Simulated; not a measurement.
The system is SbAs.

```xyz
2
Lattice="2.0327 1.1736 3.7166 -2.0327 1.1736 3.7166 0.0000 -2.3472 3.7166" Properties=species:S:1:pos:R:3 pbc="T T T"
Sb    0.0000    0.0000    8.5954
As    0.0000    0.0000    2.5544
```

The cell is a database's computed one.

* Program: an electronic-structure code
* Task: relaxation of cell and atoms
* Functional: PBEsol
* Potentials or basis: built-in PAW
* Cutoff: 420 eV (not typed: the program's choice for these potentials)
* k mesh: 8 × 8 × 8
* Occupations: fermi-dirac, width 0.05 eV
* Spin: no spin polarisation

At the start: volume 26.60 Å³/atom.

Problem. How do energy, volume and symmetry change on relaxing?

Solution. It ends after 6 steps and the volume is 25.05 Å³/atom (-5.8 %); space group R3m (No. 160, to 0.05 Å).

The path:
```csv
step,energy change (eV),largest force (eV/Å),volume (Å³)
1,0.0000,0.1003,53.20
2,-0.0141,0.0451,48.66
3,-0.0269,0.0140,50.28
4,-0.0288,0.0355,50.24
5,-0.0290,0.0051,50.10
6,-0.0284,0.0052,50.10
```

Final structure:
```xyz
2
Lattice="2.0290 1.1715 3.5128 -2.0290 1.1715 3.5128 0.0000 -2.3429 3.5128" Properties=species:S:1:pos:R:3 pbc="T T T"
Sb    0.0000    0.0000    8.0803
As    0.0000    0.0000    2.4580
```

Caveat: the plane-wave basis is chosen anew once the cell has moved, so the energies of steps on either side of that aren't comparable; the PAW data sets come from PBE, with cores solved anew for the run's functional, which leaves a small shift of forces and pressure.

The PBEsol cell relaxation behind this (2 atoms in its input) needed 13 s of wall time on 2 threads of Intel Xeon 6975P-C (Granite Rapids), with a peak memory of 0.45 GiB. Launch command: `dft run input.yaml --threads 2 --pin off --max-ram 5632MiB --backend cpu --events-out ev --progress --plain --runs-dir out`. The host was shared with other jobs. The program was a development build.
